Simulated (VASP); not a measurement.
Wanted: the native input for a VASP 6.6.1 run.

| Item | Value |
| --- | --- |
| Task | relaxation of cell and atoms |
| Functional | r2SCAN |
| Potentials or basis | VASP PAW PBE potentials, release 64 (Ti_sv, Ni) |
| Cutoff | 600 eV |
| k mesh | 14 × 10 × 8 |
| Occupations | methfessel-paxton, width 0.1 eV |
| Spin | no spin polarisation |
| Further INCAR settings | ALGO = Normal; EDIFF = 1e-07; IBRION = 2; EDIFFG = -0.005; NSW = 90; ISIF = 3 |

The structure of TiNi lies in POSCAR:

```
TiNi                                    
1.0
    2.9152251765      0.0000000000     -0.1206229054
    0.0000000000      3.9852727097      0.0000000000
   -0.8430903983      0.0000000000      4.6999738772
  Ti              Ni            
     2     2
Direct
     0.3859367430730897    0.7500000000000000    0.7170568151483167
     0.6140632569269102    0.2500000000000000    0.2829431848516832
     0.9345340043681474    0.2500000000000000    0.8288011330786221
     0.0654659956318526    0.7500000000000000    0.1711988669213781
```

One way to write it, as run:

INCAR

```
  PREC = Accurate
  ENCUT = 600
  EDIFF = 1E-7
  ISMEAR = 1
  SIGMA = 0.1
  LREAL = F
  LASPH = T
  NELM = 80
  ALGO = Normal
  ISIF = 3
  LWAVE = F
  LCHARG = F
  METAGGA = R2SCAN
  LMIXTAU = T
  IBRION = 2
  NSW = 90
  EDIFFG = -0.005
  KPAR = 2
```

KPOINTS

```
regular mesh
0
Gamma
  14 10 8
```

Potentials or basis: VASP PAW PBE potentials, release 64 (Ti_sv, Ni).

The run is started by

```bash
$ cat potpaw_PBE.64/Ti_sv/POTCAR potpaw_PBE.64/Ni/POTCAR > POTCAR
$ mpirun -np 2 vasp_std > vasp.out
```

Results of the run:

```json
{
 "Relaxed volume": "13.54 Å³/atom",
 "Relaxed cell": "a = 2.917 Å, b = 3.985 Å, c = 4.774 Å, α = 90.00°, β = 102.53°, γ = 90.00°",
 "Space group after relaxing (to 0.05 Å)": "P2_1/m (No. 11)",
 "Energy gained by relaxing": "0.0 meV/atom",
 "Ionic steps": "2",
 "Pressure after relaxing": "0.0 GPa",
 "Largest force after relaxing": "0.005 eV/Å",
 "Band gap on the k mesh": "none (metal or under the smearing width)"
}
```

Caveat: the PAW data sets were made with another functional, which shifts forces and pressure a little.

It took 13 min on 2 MPI ranks on Intel(R) Xeon(R) 6975P-C (Granite Rapids), on a shared host, peak memory 0.62 GiB a rank.
